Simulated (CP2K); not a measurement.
**CuO in CP2K: the effect of functional**

CuO:

```
Cu O
1.0
     2.87950    0.00000    0.00000
     0.03907    2.87928    0.00000
     0.01750    0.01724    5.17634
Cu O
2 2
Direct
  0.00000 0.50000 0.00000
  0.50000 0.00000 0.50000
  0.99842 0.00167 0.74989
  0.00158 0.99833 0.25011
```

The cell comes from a database or a generator and needn't be the stable form of this composition.

Alike in all runs:

```yaml
Program: CP2K 2026.2
Task: atomic charges
Potentials_or_basis: POTENTIAL_UZH Cu GTH-PBE-q11, O GTH-PBE-q6; TZVP-MOLOPT-PBE-GTH basis
Density_cutoff: 11565 eV
k_mesh: 9 × 9 × 5
Occupations: fermi-dirac, width 0.05 eV
Spin: no spin polarisation
```

| functional | pressure (GPa) | largest force (eV/Å) |
| --- | --- | --- |
| LDA | -2.9 | 0.02 |
| PBEsol | ? | ? |
| optB88-vdW | 8.5 | 0.04 |
| RPBE | 12.9 | 0.02 |
| PW91 | 8.2 | 0.04 |

Problem. What does the run with functional PBEsol give?

Solution. Pressure 1.7 GPa; largest force 0.03 eV/Å.

Caveats: the potentials were made for another functional, which shifts forces and pressure; the basis of atomic orbitals isn't converged, which shifts pressures, moduli and gaps; the run has no spin polarisation.

Runs at the PBE level aren't shown here.

Run times: 5 timed runs behind this (inputs of 4 atoms) took 4.2 to 6 min of wall time each (median 5.7 min), on 2 MPI ranks of Intel Xeon Platinum 8488C (Sapphire Rapids). Launch command: `OMP_NUM_THREADS=1 mpirun -n 2 cp2k.psmp -i cuo_charges.inp -o cuo_charges.out`. The hosts were shared with other jobs.
